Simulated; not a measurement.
An input (plane waves, PAW) for YbNi₂B₂C that has something wrong with it:

```yaml
crystal:
  lattice:
    - [-1.7635822041, 1.7635822041, 5.1884661742]
    - [1.7635822041, -1.7635822041, 5.1884661742]
    - [1.7635822041, 1.7635822041, -5.1884661742]
  atoms:
    - { symbol: B, position: [0.3569637136, 0.3569637136, 0.0] }
    - { symbol: B, position: [0.6430362864, 0.6430362864, 0.0] }
    - { symbol: C, position: [0.5, 0.5, 0.0] }
    - { symbol: Ni, position: [0.75, 0.25, 0.5], spin: 0.8 }
    - { symbol: Ni, position: [0.25, 0.75, 0.5], spin: 0.8 }
    - { symbol: Yb, position: [0.0, 0.0, 0.0] }
basis:
  ecutwfc: 420
  ecutrho_ratio: 4
kpoints:
  mp_grid: { grid: [12, 12, 12] }
hamiltonian:
  xc: pbe
  hubbard: { sites: [{ species: C, l: g, u_eff: 4.0 }] }
scf:
  occupations: { method: gaussian, width: 0.05 }
  max_iter: 80
output:
  forces: true
  stress: true
magnetization:
  spin_polarized: true
```

Launched as:
```sh
dft run input.yaml --threads 4 --pin off --max-ram 7168MiB --backend cpu --events-out ev --progress --plain --runs-dir out
```

What is wrong with it?

A U on a shell that isn't there. Against the sound input: hamiltonian.hubbard: {"sites": [{"species": "C", "l": "g", "u_eff": 4.0}]} (the cap on iterations is only a precaution).

What the program printed:

```
Error: YAML parse error: error: line 20 column 12: hamiltonian.hubbard: unknown variant `g`, expected one of `s`, `p`, `d`, `f`
  --> <input>:20:12
   |
```

The input was refused before any iteration. Cost: 0.02 s on 4 threads of Arm Neoverse V1 (shared host), peak memory 0.022 GiB. The run before the change (PBE, 420 eV, 12×12×12 mesh) gave:

```tsv
run	P (GPa)	gap on the mesh (eV)	cell moment (μB)	largest force component (eV/Å)
sound	0.0	metal	0.00	0.002
```

The two runs also differ in their start: the sound one had the moments 0.00, 0.00, 0.00, 0.05, 0.05, 0.00 μB typed, and went on from the state of an earlier run.

The chain of runs began from a structure of the Materials Project database, expanded in volume; all values here are this work's own. Such entries can be computed or ordered models and not known phases.

Of that run: Without a U the 4f levels of Yb lie too near the Fermi level, so their share of the states there, and what hangs on it, is overstated. The run wasn't fully tested for a lower electronic state.
